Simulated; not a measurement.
Working through a convergence test of the plane-wave cutoff of YOF, space group P4/nmm

With the program, Python API.

Contents of `POSCAR`:
```text
YOF
1.0
   3.83226895    0.00000000    0.00000000
   0.00000000    3.83226895    0.00000000
   0.00000000    0.00000000    5.44665878
Y O F
2 2 2
Direct
   0.50000000    0.00000000    0.71147552
   0.00000000    0.50000000    0.28852448
   0.00000000    0.00000000    0.50000000
   0.50000000    0.50000000    0.50000000
   0.50000000    0.50000000    0.00000000
   0.00000000    0.00000000    0.00000000
```

The cells in order, each with its output:

```python
import csv
import warnings

import dft as az
from ase.io import read
```

```python
config = {
    "functional": "pbe",
    "kspacing": 0.36,
    "scf_tol": 1e-07,
}

warnings.simplefilter("ignore", az.DeckWarning)
```

```python
atoms = read("POSCAR", format="vasp")
structure = az.Crystal.from_ase(atoms)

calc = (
    structure.calculation()
    .functional(config["functional"])
    .kpoints(spacing=config["kspacing"])
    .occupations(az.OccupationsMethod.FIXED)
    .scf(tolerance=config["scf_tol"])
    .stress()
)
```

```python
rows = []
for value in [250, 300, 350, 400, 450, 500]:
    r = calc.basis(value).run().report
    rows.append((value, r["free_energy_ev"] / len(r["lattice"]["sites"]), r["n_iterations"], sum(r["stress_gpa"][i][i] for i in range(3)) / 3, r["n_pw"]))
```

    

```python
with open("ecut.csv", "w", newline="") as handle:
    writer = csv.writer(handle)
    writer.writerow(["cutoff (eV)", "F/atom (eV)", "iterations", "P (GPa)", "plane waves"])
    writer.writerows([round(v, 5) if isinstance(v, float) else v for v in row] for row in rows)

for row in rows[:-1]:
    shift = 1000 * (row[1] - rows[-1][1])
    print(f"{row[0]}: {shift:+.2f} meV/atom" + ("  (within 2 meV)" if abs(shift) < 2 else ""))
```

    250: +1576.38 meV/atom
    300: +369.32 meV/atom
    350: +69.38 meV/atom
    400: +8.53 meV/atom
    450: +0.46 meV/atom  (within 2 meV)

File `ecut.csv` afterwards:
```csv
cutoff (eV),F/atom (eV),iterations,P (GPa),plane waves
250,-1742.02838,7,2.42366,683
300,-1743.23544,7,2.23601,943
350,-1743.53538,7,3.09189,1197
400,-1743.59623,6,3.01942,1465
450,-1743.6043,7,3.02423,1739
500,-1743.60476,6,3.02508,1979
```

From 450 eV on it stays within 2 meV an atom of the value at 500 eV; the first row (250 eV) is off by 1576.4 meV and the last but one by 0.46 meV. The energy falls steadily, as expected when plane waves are added. The pressure moves from 2.42 to 3.03 GPa (the program's stress holds a Pulay correction, so it settles early).

What to keep in mind:
- Spin is left out of this run.
- The program warned that this SCF threshold is loose for forces or stresses.
- Pressure is positive in compression.
- This cell is a computed structure, which may not be the phase found in nature.
- Shifts are counted from the last row, which is itself no proven limit.
- The script silences the warnings on its input, which a real study should read.
- Wall time of the script: 13 s on 1 thread of Intel(R) Xeon(R) Platinum 8259CL CPU @ 2.50GHz (Skylake/Cascade Lake), on a shared host, peak memory 0.5 GiB.

(Lines on the test bed's own set-up are left out of the output.)
